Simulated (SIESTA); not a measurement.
YMn2:

```
Y Mn
1.0
     0.00000    3.84000    3.84000
     3.84000    0.00000    3.84000
     3.84000    3.84000    0.00000
Y Mn
2 4
Direct
  0.75000 0.75000 0.75000
  0.50000 0.50000 0.50000
  0.12500 0.62500 0.12500
  0.12500 0.12500 0.62500
  0.62500 0.12500 0.12500
  0.12500 0.12500 0.12500
```

* Program: SIESTA 5.4.2
* Task: single point
* Functional: PBE
* Potentials or basis: PseudoDojo 0.4 standard (PBE files)
* Basis: DZP (energy shift 0.003 Ry; two zetas on semicore shells)
* Grid cutoff: 800 Ry
* Energy shift: 0.003 Ry
* k mesh: 6 × 6 × 6
* Occupations: fermi-dirac, width 0.05 eV
* Spin: collinear spin, ferromagnetic start
* Starting moments: [0.0, 0.0, 4.0, 4.0, 4.0, 4.0] μB

On this cell: pressure -0.6 GPa; largest force zero by symmetry; net moment 11.81 μB per cell; site moments Y -1.01; Mn +3.46 μB; band gap on the k mesh none (metal or under the smearing width).

The same run follows on a disturbed copy (atoms moved at random, drawn with an rms of 0.05 Å):

```
Y Mn
1.0
     0.00000    3.84000    3.84000
     3.84000    0.00000    3.84000
     3.84000    3.84000    0.00000
Y Mn
2 4
Direct
  0.74486 0.75219 0.75807
  0.49257 0.50496 0.50311
  0.12599 0.64093 0.10789
  0.12885 0.12512 0.62019
  0.62668 0.12223 0.11968
  0.11366 0.12936 0.13600
```

Task: What does the disturbed cell give?

Result: The energy (extrapolated to zero smearing) moves by +3.3 meV/atom; pressure -0.5 GPa; largest force 0.323 eV/Å; net moment 11.80 μB per cell; site moments Y -1.00, -0.99; Mn +3.44, +3.45, +3.46 μB; band gap on the k mesh none (metal or under the smearing width).

Forces on the atoms (eV/Å):
```
Y   -0.079 -0.092  0.056
Y   -0.048  0.011  0.060
Mn  -0.084  0.238 -0.202
Mn   0.147 -0.018  0.092
Mn   0.098 -0.089 -0.036
Mn  -0.034 -0.050  0.028
```

Stress tensor (GPa, compression positive):
```
-0.47  0.04 -0.10
 0.04 -0.46 -0.16
-0.10 -0.16 -0.65
```

Caveats: short orbitals over semicore shells can move pressures by several GPa; the basis of atomic orbitals isn't converged, which shifts pressures, moduli and gaps.

Of two timed runs behind this (PBE single point; inputs of 6 atoms), the shorter took 6.4 min of wall time and the longer 7.3 min, on one thread of Intel Xeon 6975P-C (Granite Rapids). Launch command of the longer: `siesta YMn2.fdf > YMn2.out 2>&1`. The hosts were shared with other jobs, which can slow a run.
